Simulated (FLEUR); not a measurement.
# Si (P6/mmm) in FLEUR: a series of runs

One crystal, Si, is run at these levels: SCAN; tasks: band structure, equation of state.

Everything below comes from runs of FLEUR MaX-R8.1 (later development tree). Logs are shortened: lines on timing, memory, paths and dates and some standing lists are left out, and cuts for length are marked.

### Step 1. The crystal as given

Symmetry: P6/mmm, No. 191, hexagonal system. The conventional cell has a = 2.621 Å, b = 2.621 Å, c = 2.466 Å, α = 90.00°, β = 90.00°, γ = 120.00°. Around Si (site symmetry 6/mmm) lie 8 Si at 2.47 to 2.62 Å.

This isn't the form of Si at room conditions, which is diamond.

### Step 2. Band structure, SCAN

Input file inp.xml:

```xml
<?xml version="1.0" encoding="UTF-8" standalone="no"?>
<fleurInput fleurInputVersion="0.39">
   <comment>
      Si                                                                                                  
   </comment>
   <calculationSetup>
      <cutoffs Kmax="4.54" Gmax="14.1" GmaxXC="14.1" numbands="0"/>
      <scfLoop itmax="80" minDistance="0.0001" maxIterBroyd="30" imix="Anderson" alpha="0.05" precondParam="0.0" spinf="2.0" sdNocoIR="T"/>
      <coreElectrons ctail="F" frcor="F" kcrel="0" coretail_lmax="0"/>
      <xcFunctional name="LibXC" relativisticCorrections="F">
         <LibXCName exchange="mgga_x_scan" correlation="mgga_c_scan"/>
         <AuxGGA exchange="117" correlation="130"/>
      </xcFunctional>
      <magnetism jspins="1"/>
      <soc l_soc="F" theta="0.0" phi="0.0" spav="F"/>
      <expertModes spex="0" secvar="F"/>
      <geometryOptimization l_f="F" forcealpha="1.0" forcemix="BFGS" epsdisp="0.00001" epsforce="0.00001"/>
      <ldaU l_linMix="F" mixParam="0.05" spinf="1.0"/>
   </calculationSetup>
   <cell>
      <bzIntegration valenceElectrons="12.0" mode="hist" fermiSmearingEnergy="0.00183747">
         <kPointListSelection listName="default-1"/>
         <!-- k-points included here -->
         <xi:include xmlns:xi="http://www.w3.org/2001/XInclude" href="kpts.xml"> </xi:include>
      </bzIntegration>
      <!-- symmetry operations included here -->
      <xi:include xmlns:xi="http://www.w3.org/2001/XInclude" href="sym.xml"> </xi:include>
      <bulkLattice scale="1.0">
         <bravaisMatrix>
            <row-1>    4.9521082179493519     0.0000000000000000     0.0000000000000000</row-1>
            <row-2>   -2.4760541090691621     4.2886515190183623     0.0000000000000000</row-2>
            <row-3>    0.0000000000000000     0.0000000000000000     4.6607343233048963</row-3>
         </bravaisMatrix>
      </bulkLattice>
   </cell>
   <atomSpecies>
      <species name="Silicon (Si)" element="Si" atomicNumber="14">
         <mtSphere radius="2.16" gridPoints="715" logIncrement="0.016"/>
         <atomicCutoffs lmax="9" lnonsphr="9"/>
         <electronConfig flipSpins="F">
            <coreConfig>(1s1/2)</coreConfig>
            <valenceConfig>(2s1/2) (2p1/2) (2p3/2) (3s1/2) (3p1/2) (3p3/2)</valenceConfig>
            <stateOccupation state="(3p1/2)" spinUp="0.333333" spinDown="0.333333"/>
            <stateOccupation state="(3p3/2)" spinUp="0.666667" spinDown="0.666667"/>
         </electronConfig>
         <energyParameters s="3" p="3" d="3" f="4"/>
         <lo type="SCLO" l="0" n="2" eDeriv="0"/>
         <lo type="SCLO" l="1" n="2" eDeriv="0"/>
         <lo type="SCLO" l="2" n="3" eDeriv="2"/>
         <lo type="SCLO" l="3" n="4" eDeriv="2"/>
      </species>
   </atomSpecies>
   <atomGroups>
      <atomGroup species="Silicon (Si)">
         <relPos label="                   1">.0000000000 .0000000000 .0000000000</relPos>
         <force calculate="T" relaxXYZ="TTT"/>
      </atomGroup>
   </atomGroups>
   <output dos="F" band="F" slice="F">
      <checks vchk="F" cdinf="F"/>
      <bandDOS minEnergy="-.5*Htr" maxEnergy="0.5*Htr" sigma="0.015" storeEVData="T"/>
      <vacuumDOS vacdos="F" integ="F" star="F" nstars="0" locx1="0.0" locy1="0.0" locx2="0.0" locy2="0.0" nstm="0" tworkf="0.0"/>
      <unfoldingBand unfoldBand="F" supercellX="1" supercellY="1" supercellZ="1"/>
      <plotting iplot="0" polar="F">
         <plot TwoD="T" vec1="  1.0  0.0  0.0" vec2="  0.0  1.0  0.0" vec3="  0.0  0.0  1.0" zero="  0.0  0.0  0.0" file="plot"/>
      </plotting>
      <chargeDensitySlicing numkpt="0" minEigenval="0.0" maxEigenval="0.0" nnne="0" pallst="F"/>
      <specialOutput eonly="F"/>
      <moessbauerParams electricFieldGradient="T" isomerShift="T" coreHyperfine="T" valenceHyperfine="T"/>
      <magneticCircularDichroism mcd="F" energyLo="-10.0" energyUp="0.0"/>
   </output>
  <!-- We include the file relax.xml here to enable relaxations (see documentation) -->
  <xi:include xmlns:xi="http://www.w3.org/2001/XInclude" href="relax.xml"> <xi:fallback/> </xi:include>
</fleurInput>
```

Input file crystal.txt:

```
Si
&input cartesian=F /
2.6205428149  0.0000000000  0.0000000000
-1.3102714075  2.2694566494  0.0000000000
0.0000000000  0.0000000000  2.4663543900
1.8897261246
1.0 1.0 1.0

1
14 0.0000000000  0.0000000000  0.0000000000

&kpt div1=12 div2=12 div3=11 gamma=T /
```

Input file inp.xml (bands):

```
<?xml version="1.0" encoding="UTF-8" standalone="no"?>
<fleurInput fleurInputVersion="0.39">
   <comment>
      Si                                                                                                  
   </comment>
   <calculationSetup>
      <cutoffs Kmax="4.54" Gmax="14.1" GmaxXC="14.1" numbands="0"/>
      <scfLoop itmax="80" minDistance="0.0001" maxIterBroyd="30" imix="Anderson" alpha="0.05" precondParam="0.0" spinf="2.0" sdNocoIR="T"/>
      <coreElectrons ctail="F" frcor="F" kcrel="0" coretail_lmax="0"/>
      <xcFunctional name="LibXC" relativisticCorrections="F">
         <LibXCName exchange="mgga_x_scan" correlation="mgga_c_scan"/>
         <AuxGGA exchange="117" correlation="130"/>
      </xcFunctional>
      <magnetism jspins="1"/>
      <soc l_soc="F" theta="0.0" phi="0.0" spav="F"/>
      <expertModes spex="0" secvar="F"/>
      <geometryOptimization l_f="F" forcealpha="1.0" forcemix="BFGS" epsdisp="0.00001" epsforce="0.00001"/>
      <ldaU l_linMix="F" mixParam="0.05" spinf="1.0"/>
   </calculationSetup>
   <cell>
      <bzIntegration valenceElectrons="12.0" mode="hist" fermiSmearingEnergy="0.00183747">
         <kPointListSelection listName="path-1"/>
         <!-- k-points included here -->
         <xi:include xmlns:xi="http://www.w3.org/2001/XInclude" href="kpts.xml"> </xi:include>
      </bzIntegration>
      <!-- symmetry operations included here -->
      <xi:include xmlns:xi="http://www.w3.org/2001/XInclude" href="sym.xml"> </xi:include>
      <bulkLattice scale="1.0">
         <bravaisMatrix>
            <row-1>    4.9521082179493519     0.0000000000000000     0.0000000000000000</row-1>
            <row-2>   -2.4760541090691621     4.2886515190183623     0.0000000000000000</row-2>
            <row-3>    0.0000000000000000     0.0000000000000000     4.6607343233048963</row-3>
         </bravaisMatrix>
      </bulkLattice>
   </cell>
   <atomSpecies>
      <species name="Silicon (Si)" element="Si" atomicNumber="14">
         <mtSphere radius="2.16" gridPoints="715" logIncrement="0.016"/>
         <atomicCutoffs lmax="9" lnonsphr="9"/>
         <electronConfig flipSpins="F">
            <coreConfig>(1s1/2)</coreConfig>
            <valenceConfig>(2s1/2) (2p1/2) (2p3/2) (3s1/2) (3p1/2) (3p3/2)</valenceConfig>
            <stateOccupation state="(3p1/2)" spinUp="0.333333" spinDown="0.333333"/>
            <stateOccupation state="(3p3/2)" spinUp="0.666667" spinDown="0.666667"/>
         </electronConfig>
         <energyParameters s="3" p="3" d="3" f="4"/>
         <lo type="SCLO" l="0" n="2" eDeriv="0"/>
         <lo type="SCLO" l="1" n="2" eDeriv="0"/>
         <lo type="SCLO" l="2" n="3" eDeriv="2"/>
         <lo type="SCLO" l="3" n="4" eDeriv="2"/>
      </species>
   </atomSpecies>
   <atomGroups>
      <atomGroup species="Silicon (Si)">
         <relPos label="                   1">.0000000000 .0000000000 .0000000000</relPos>
         <force calculate="T" relaxXYZ="TTT"/>
      </atomGroup>
   </atomGroups>
   <output dos="F" band="T" slice="F">
      <checks vchk="F" cdinf="F"/>
      <bandDOS minEnergy="-.5*Htr" maxEnergy="0.5*Htr" sigma="0.015" storeEVData="T"/>
      <vacuumDOS vacdos="F" integ="F" star="F" nstars="0" locx1="0.0" locy1="0.0" locx2="0.0" locy2="0.0" nstm="0" tworkf="0.0"/>
      <unfoldingBand unfoldBand="F" supercellX="1" supercellY="1" supercellZ="1"/>
      <plotting iplot="0" polar="F">
         <plot TwoD="T" vec1="  1.0  0.0  0.0" vec2="  0.0  1.0  0.0" vec3="  0.0  0.0  1.0" zero="  0.0  0.0  0.0" file="plot"/>
      </plotting>
      <chargeDensitySlicing numkpt="0" minEigenval="0.0" maxEigenval="0.0" nnne="0" pallst="F"/>
      <specialOutput eonly="F"/>
      <moessbauerParams electricFieldGradient="T" isomerShift="T" coreHyperfine="T" valenceHyperfine="T"/>
      <magneticCircularDichroism mcd="F" energyLo="-10.0" energyUp="0.0"/>
   </output>
  <!-- We include the file relax.xml here to enable relaxations (see documentation) -->
  <xi:include xmlns:xi="http://www.w3.org/2001/XInclude" href="relax.xml"> <xi:fallback/> </xi:include>
</fleurInput>
```

Potentials or basis: all-electron, FLAPW.

The run is started by

```
$ inpgen -f crystal.txt -profile fastHighL
$ # inp.xml edited to the form shown
$ fleur_MPI
$ fleur_MPI   # second run, on inp.xml (bands)
```

What it wrote:

```text
Welcome to FLEUR        (www.flapw.de)
      MaX-Release 8.1          (www.max-centre.eu)
 func_ids         267         263         267         263
 MetaGGA potential functional detected - V_tau will be computed
 Auxiliary Potential for radial basis: exchange=         117  correlation=         130
The functional 'SCAN exchange of Sun, Ruzsinszky, and Perdew' is an exchange functional, it belongs to the 'MGGA' family and is defined in the reference(s):
[1] J. Sun, A. Ruzsinszky, and J. P. Perdew.,  Phys. Rev. Lett. 115, 036402 (2015)
The functional 'SCAN correlation of Sun, Ruzsinszky, and Perdew' is a correlation functional, it belongs to the 'MGGA' family and is defined in the reference(s):
[1] J. Sun, A. Ruzsinszky, and J. P. Perdew.,  Phys. Rev. Lett. 115, 036402 (2015)
 Using same functional for VXC and EXC

 ========== k-point set info ==========
 Selected k-point list: default-1
 k-point list type: mesh
 12 x 12 x 11
 Number of k points: 114

 ------------Calculation Setup---------------------------
 Number of MPI-tasks      :            1
 Number of PE/node        :            1
 Number of OMP-threads    :            1
 Most efficient MPI parallelization for:
           1           2           3           6          19          38          57         114
 Additional eigenvalue parallelization possible
 Number of basis functions:          202
 Approximate size of matrices (H+S) per k-point:         0.001 GB
 --------------------------------------------------------
The functional 'Hammer, Hansen, and Norskov' is an exchange functional, it belongs to the 'GGA' family and is defined in the reference(s):
[1] B. Hammer, L. B. Hansen, and J. K. Nørskov.,  Phys. Rev. B 59, 7413 (1999)
The functional 'Perdew, Burke & Ernzerhof' is a correlation functional, it belongs to the 'GGA' family and is defined in the reference(s):
[1] J. P. Perdew, K. Burke, and M. Ernzerhof.,  Phys. Rev. Lett. 77, 3865 (1996)
[2] J. P. Perdew, K. Burke, and M. Ernzerhof.,  Phys. Rev. Lett. 78, 1396 (1997)
 Using same functional for VXC and EXC
 Using auxiliary GGA potential for the first iteration of MetaGGA calculation.
 Reset of history
 Reset of history
 Iteration:     1   Distance:      13.25396961 me/bohr^3
The functional 'Hammer, Hansen, and Norskov' is an exchange functional, it belongs to the 'GGA' family and is defined in the reference(s):
[1] B. Hammer, L. B. Hansen, and J. K. Nørskov.,  Phys. Rev. B 59, 7413 (1999)
The functional 'Perdew, Burke & Ernzerhof' is a correlation functional, it belongs to the 'GGA' family and is defined in the reference(s):
[1] J. P. Perdew, K. Burke, and M. Ernzerhof.,  Phys. Rev. Lett. 77, 3865 (1996)
[2] J. P. Perdew, K. Burke, and M. Ernzerhof.,  Phys. Rev. Lett. 78, 1396 (1997)
 Using same functional for VXC and EXC
 Iteration:     2   Distance:      12.93881226 me/bohr^3
The functional 'Hammer, Hansen, and Norskov' is an exchange functional, it belongs to the 'GGA' family and is defined in the reference(s):
[1] B. Hammer, L. B. Hansen, and J. K. Nørskov.,  Phys. Rev. B 59, 7413 (1999)
The functional 'Perdew, Burke & Ernzerhof' is a correlation functional, it belongs to the 'GGA' family and is defined in the reference(s):
[1] J. P. Perdew, K. Burke, and M. Ernzerhof.,  Phys. Rev. Lett. 77, 3865 (1996)
[2] J. P. Perdew, K. Burke, and M. Ernzerhof.,  Phys. Rev. Lett. 78, 1396 (1997)
 Using same functional for VXC and EXC
 Iteration:     3   Distance:      12.25968823 me/bohr^3
The functional 'Hammer, Hansen, and Norskov' is an exchange functional, it belongs to the 'GGA' family and is defined in the reference(s):
[1] B. Hammer, L. B. Hansen, and J. K. Nørskov.,  Phys. Rev. B 59, 7413 (1999)
The functional 'Perdew, Burke & Ernzerhof' is a correlation functional, it belongs to the 'GGA' family and is defined in the reference(s):
[1] J. P. Perdew, K. Burke, and M. Ernzerhof.,  Phys. Rev. Lett. 77, 3865 (1996)
[2] J. P. Perdew, K. Burke, and M. Ernzerhof.,  Phys. Rev. Lett. 78, 1396 (1997)
 Using same functional for VXC and EXC
 Iteration:     4   Distance:       0.99500417 me/bohr^3
The functional 'Hammer, Hansen, and Norskov' is an exchange functional, it belongs to the 'GGA' family and is defined in the reference(s):
[1] B. Hammer, L. B. Hansen, and J. K. Nørskov.,  Phys. Rev. B 59, 7413 (1999)
The functional 'Perdew, Burke & Ernzerhof' is a correlation functional, it belongs to the 'GGA' family and is defined in the reference(s):
[1] J. P. Perdew, K. Burke, and M. Ernzerhof.,  Phys. Rev. Lett. 77, 3865 (1996)
[2] J. P. Perdew, K. Burke, and M. Ernzerhof.,  Phys. Rev. Lett. 78, 1396 (1997)
 Using same functional for VXC and EXC
 Iteration:     5   Distance:       0.74238055 me/bohr^3
The functional 'Hammer, Hansen, and Norskov' is an exchange functional, it belongs to the 'GGA' family and is defined in the reference(s):
[... 46 lines left out ...]
 Using same functional for VXC and EXC
 Iteration:    12   Distance:       0.00103016 me/bohr^3
The functional 'Hammer, Hansen, and Norskov' is an exchange functional, it belongs to the 'GGA' family and is defined in the reference(s):
[1] B. Hammer, L. B. Hansen, and J. K. Nørskov.,  Phys. Rev. B 59, 7413 (1999)
The functional 'Perdew, Burke & Ernzerhof' is a correlation functional, it belongs to the 'GGA' family and is defined in the reference(s):
[1] J. P. Perdew, K. Burke, and M. Ernzerhof.,  Phys. Rev. Lett. 77, 3865 (1996)
[2] J. P. Perdew, K. Burke, and M. Ernzerhof.,  Phys. Rev. Lett. 78, 1396 (1997)
 Using same functional for VXC and EXC
 Iteration:    13   Distance:       0.00025731 me/bohr^3
The functional 'Hammer, Hansen, and Norskov' is an exchange functional, it belongs to the 'GGA' family and is defined in the reference(s):
[1] B. Hammer, L. B. Hansen, and J. K. Nørskov.,  Phys. Rev. B 59, 7413 (1999)
The functional 'Perdew, Burke & Ernzerhof' is a correlation functional, it belongs to the 'GGA' family and is defined in the reference(s):
[1] J. P. Perdew, K. Burke, and M. Ernzerhof.,  Phys. Rev. Lett. 77, 3865 (1996)
[2] J. P. Perdew, K. Burke, and M. Ernzerhof.,  Phys. Rev. Lett. 78, 1396 (1997)
 Using same functional for VXC and EXC
 Iteration:    14   Distance:       0.00017142 me/bohr^3
The functional 'Hammer, Hansen, and Norskov' is an exchange functional, it belongs to the 'GGA' family and is defined in the reference(s):
[1] B. Hammer, L. B. Hansen, and J. K. Nørskov.,  Phys. Rev. B 59, 7413 (1999)
The functional 'Perdew, Burke & Ernzerhof' is a correlation functional, it belongs to the 'GGA' family and is defined in the reference(s):
[1] J. P. Perdew, K. Burke, and M. Ernzerhof.,  Phys. Rev. Lett. 77, 3865 (1996)
[2] J. P. Perdew, K. Burke, and M. Ernzerhof.,  Phys. Rev. Lett. 78, 1396 (1997)
 Using same functional for VXC and EXC
 Iteration:    15   Distance:       0.00001232 me/bohr^3

 ********************************************************************
 Run finished successfully
 Stop message:
   all done
 ********************************************************************
```

Wall time 21 s (1 thread of Arm Neoverse V2, shared host); peak memory 0.06 GiB.

Results:

```
Free energy                                           : -7896.1702 eV
Band gap along the path                               : none (metal or under the smearing width)
Valence electrons inside the program's atomic spheres : Si 10.12 (radii Si 2.16 bohr)
```

Levels at the corners of the path, in eV from the Fermi level:
| point | band 5 | band 6 | band 7 | band 8 | band 9 | band 10 |
| --- | --- | --- | --- | --- | --- | --- |
| Γ | -14.73 | 7.51 | 8.65 | 11.11 | 11.11 | 12.77 |
| M | -7.91 | -7.11 | 5.51 | 6.70 | 13.82 | 16.02 |
| K | -5.90 | -4.77 | -4.77 | 14.91 | 16.03 | 18.25 |
| Γ | -14.73 | 7.51 | 8.65 | 11.11 | 11.11 | 12.77 |
| A | -9.55 | -7.59 | 15.03 | 15.03 | 15.60 | 15.60 |
| L | -3.09 | -2.32 | -1.77 | 1.62 | 9.40 | 13.07 |
| H | -1.20 | -0.83 | -0.83 | 1.45 | 4.07 | 4.07 |
| A | -9.55 | -7.59 | 15.03 | 15.03 | 15.60 | 15.60 |
| L | -3.09 | -2.32 | -1.77 | 1.62 | 9.40 | 13.07 |
| M | -7.91 | -7.11 | 5.51 | 6.70 | 13.82 | 16.02 |
| K | -5.90 | -4.77 | -4.77 | 14.91 | 16.03 | 18.25 |
| H | -1.20 | -0.83 | -0.83 | 1.45 | 4.07 | 4.07 |

Core levels (eV from the Fermi level):
```csv
atom,levels
1 Si,1s1/2 -1780.9
```

Caveat: the meta-GGA is that of a development version, with a GGA for the radial functions and cores and without core tails.

[end of part 1 of 2]
